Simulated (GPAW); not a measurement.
**TbN in GPAW: convergence with density grid spacing (A)**

Input of the first run (density grid spacing (A) 0.2); the others differ in this setting and in those tied to it:

The input run.py:

```python
from ase.dft.bandgap import bandgap
from ase.io import read, write
from ase.units import GPa
from gpaw import GPAW, PW

atoms = read('POSCAR')
atoms.set_initial_magnetic_moments([6.0, 0.0])

calc = GPAW(mode=PW(800),
            h=0.2,
            xc='PBE',
            kpts={'size': (7, 7, 7), 'gamma': True},
            occupations={'name': 'fermi-dirac', 'width': 0.05},
            nbands=25,
            convergence={'density': 1e-05, 'energy': 1e-05},
            maxiter=100,
            txt='gpaw.txt')
atoms.calc = calc
energy = atoms.get_potential_energy()
forces = atoms.get_forces()
stress = atoms.get_stress()
calc.write('gs.gpw')
write('result.traj', atoms)
print(f'Energy: {energy:.6f} eV')
print('Forces (eV/A):')
print(forces.round(4))
print('Stress (GPa):', (stress / GPa).round(3))
print('Moments:', calc.get_magnetic_moments().round(3))
print('Fermi level:', round(calc.get_fermi_level(), 4), 'eV')
print(f'Gap: {bandgap(calc)[0]:.4f} eV, direct: {bandgap(calc, direct=True)[0]:.4f} eV')
```

The input POSCAR:

```
TbN
1.0
    0.0000000000      2.4665000000      2.4665000000
    2.4665000000      0.0000000000      2.4665000000
    2.4665000000      2.4665000000      0.0000000000
Tb N
1 1
Direct
    0.0000000000      0.0000000000      0.0000000000
    0.5000000000      0.5000000000      0.5000000000
```

Potentials or basis: GPAW PAW data sets (gpaw-data 1.2.1), pw.

Command:

```bash
$ OMP_NUM_THREADS=1 python run.py
```

Hardware: 1 thread of Arm Neoverse V1 (shared host).

The values tried are 0.24, 0.2, 0.17, 0.15, 0.13, 0.11, 0.09, loosest first. From which on does the pressure stay within 0.1 GPa of the tightest run that finished?

From 0.17 on.

```
density grid spacing (A)  energy less the tightest run, at zero smearing (meV/atom)  pressure (GPa)  SCF cycles  CPU time (s)  peak memory (GiB)
                    0.24                                                    refused               -           -             -                  -
                     0.2                                                       0.56           -3.17          13            37               0.18
                    0.17                                                      -0.63           -2.90          13            47               0.19
                    0.15                                                       0.02           -2.93          13            53               0.21
                    0.13                                                       0.01           -2.93          13            70               0.23
                    0.11                                                       0.00           -2.93          13            75               0.28
                    0.09                                                       0.00           -2.93          13           170               0.39
```

Against the tightest run, the energy stays within 1 meV/atom from 0.2 on. The tightest run that finished is the yardstick and may itself not be fully converged.

Caveat, for the tightest run too: one-centre terms of the f shell are cut off; the magnetic or orbital state may not be the lowest; spin-orbit coupling is left out, which moves the levels of the heavy elements; without U or exact exchange the f levels are misplaced, which can close gaps and shift moments and volumes. The state reached can hang on the start; a lower one may exist.
